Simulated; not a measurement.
YCu: all-electron results

```
Y Cu
1.0
     3.45812    0.00000    0.00000
     0.00000    3.45812    0.00000
     0.00000    0.00000    3.45812
Y Cu
1 1
Direct
  0.00000 0.00000 0.00000
  0.50000 0.50000 0.50000
```

Atoms are numbered in the order listed.

The cell is the one relaxed in the Materials Project (mp-712), not relaxed further here; entries there can be hypothetical.

Methods: DFT, r2SCAN, all-electron LAPW, scalar-relativistic; DFT, r2SCAN, PAW with the program's default frozen-core files, scalar-relativistic.

For LAPW: a Γ-centred 11×11×11 k mesh, Fermi–Dirac smearing of 0.03 eV, basis error target 1 meV/atom, no spin polarisation. PAW takes a cutoff of 500 eV at this cell (files made with PBE, cores remade for this functional). The runs share mesh, smearing and spin set-up. Values come from LAPW unless marked.

```yaml
Density_of_states_at_the_Fermi_level_0.2_eV_bin: 1.12 states/eV per cell
Volume_per_atom: 20.68 Å³
```

**Question.** Give the computed value. Band gap.

**Answer.** none: bands cross the Fermi level, a metal.

**Question.** Pressure at this cell: what does the calculation give?

**Answer.** 0.23 GPa.

**Question.** Give the computed value. Löwdin charges (with 0.22 e of the cell spilling out of the atomic basis, so their sizes and signs hang on that basis).

**Answer.** Y1 -0.12, Cu2 0.35 e.

**Question.** Predict this quantity. Bader charges (from the PAW run).

**Answer.** Y1 +1.50, Cu2 -1.50 e.

Run times: of two timed runs behind this (inputs of 2 atoms), the shorter took 17 s of wall time and the longer 19 s, on one thread (processor not recorded). The program was a development build.
